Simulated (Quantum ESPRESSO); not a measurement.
# Ta2C under changes of volume

One of the cells (13.774 Å³/atom); the others are scaled copies at fixed shape and fractional positions:

```xyz
3
Lattice="3.1059 0.0000 0.0000 -1.5530 2.6898 0.0000 0.0000 0.0000 4.9464" Properties=species:S:1:pos:R:3 pbc="T T T"
Ta    1.5530    0.8966    3.6999
Ta    0.0000    1.7932    1.2465
C     0.0000    0.0000    0.0000
```

```yaml
Program: Quantum ESPRESSO 7.5
Functional: PBE
Potentials_or_basis: SSSP 1.3 efficiency PBE
Cutoff: 748 eV
Density_cutoff: 5987 eV
k_mesh: 10 × 10 × 6
Occupations: fermi-dirac, width 0.05 eV
Spin: no spin polarisation
```

```csv
volume (Å³/atom),energy over the lowest point (meV/atom),pressure (GPa),largest force (eV/Å)
12.948,73.36,24.5,0.838
13.223,37.72,17.0,0.619
13.499,14.39,10.2,0.416
13.774,2.18,4.0,0.230
14.050,0.00,-1.5,0.058
14.325,6.89,-6.5,0.101
14.601,?,?,?
```

Question: What does the run at 14.601 Å³/atom give?

Answer: Energy over the lowest point 21.95 meV/atom; pressure -11.0 GPa; largest force 0.248 eV/Å.

Worked out: A Birch-Murnaghan fit of order 3 (a polynomial in V^(-2/3)) to the other rows has its minimum at 13.97 Å³/atom with B0 = V·E''(V) = 275 GPa and B' = 4.2 at fixed shape and positions, which overstates the stiffness. It gives 21.98 meV/atom at 14.601 Å³/atom, against the run's 21.95, and -dE/dV = -11.0 GPa, against -11.0.

Energies are extrapolated to zero smearing.

Run times: 7 timed runs behind this (PBE single point; inputs of 3 atoms) took 52 to 55 s of wall time each (median 54 s), on one thread of Intel Xeon Platinum 8488C (Sapphire Rapids). Launch command: `OMP_NUM_THREADS=1 pw.x -in pw.in > pw.out`. The hosts were shared with other jobs, which can slow a run.
